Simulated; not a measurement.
The system is MgGeP2.

```xyz
8
Lattice="-2.8796 2.8796 5.3120 2.8796 -2.8796 5.3120 2.8796 2.8796 -5.3120" Properties=species:S:1:pos:R:3 pbc="T T T"
Ge    0.0000    2.8796    2.6560
Ge    0.0000    0.0000    0.0000
P    -1.4398    1.6151    3.9840
P     4.3195    1.2645   -1.3280
P     1.2645    1.4398    1.3280
P     1.6151    1.4398    6.6400
Mg    2.8796    0.0000    2.6560
Mg    0.0000    0.0000    5.3120
```

The cell comes from a database or a generator and needn't be the stable form of this composition.

| Item | Value |
| --- | --- |
| Program | unnamed code |
| Task | relaxation of cell and atoms |
| Functional | PBEsol |
| Dispersion | D3(BJ) |
| Potentials or basis | built-in PAW |
| Cutoff | 420 eV (not typed: the program's choice for these potentials) |
| k mesh | 5 × 5 × 5 |
| Occupations | fermi-dirac, width 0.05 eV |
| Spin | no spin polarisation |

At the start: volume 22.02 Å³/atom.

How do energy, volume and symmetry change on relaxing?

It ends after 5 steps and the volume is 21.32 Å³/atom (-3.2 %); space group I-42d (No. 122, to 0.05 Å).

Step by step:
| step | energy change (eV) | largest force (eV/Å) | volume (Å³) |
| --- | --- | --- | --- |
| 1 | 0.0000 | 0.0318 | 176.20 |
| 2 | -0.0392 | 0.0570 | 171.38 |
| 3 | -0.0408 | 0.0009 | 170.53 |
| 4 | -0.0409 | 0.0014 | 170.55 |
| 5 | -0.0402 | 0.0013 | 170.55 |

Final structure:
```
Ge P Mg
1.0
    -2.86220    2.86220    5.20456
     2.86220   -2.86220    5.20456
     2.86220    2.86220   -5.20456
Ge P Mg
2 4 2
Direct
  0.75000 0.25000 0.50000
  0.00000 0.00000 0.00000
  0.65407 0.12500 0.02907
  0.09593 0.62500 0.97093
  0.37500 0.34593 0.47093
  0.87500 0.90407 0.52907
  0.25000 0.75000 0.50000
  0.50000 0.50000 0.00000
```

Caveat: the plane-wave basis is chosen anew once the cell has moved, so the energies of steps on either side of that aren't comparable; the PAW data sets come from PBE, with cores solved anew for the run's functional, which leaves a small shift of forces and pressure.

Cost: the PBEsol+D3(BJ) cell relaxation behind this (8 atoms in its input) took 29 s of wall time on 4 threads of AMD EPYC 7R43 (Zen 3), with a peak memory of 0.58 GiB. Command: `dft run input.yaml --threads 4 --pin off --max-ram 11264MiB --backend cpu --events-out ev --progress --plain --runs-dir out`. The host was shared, so the time is rough. The program was a development build.
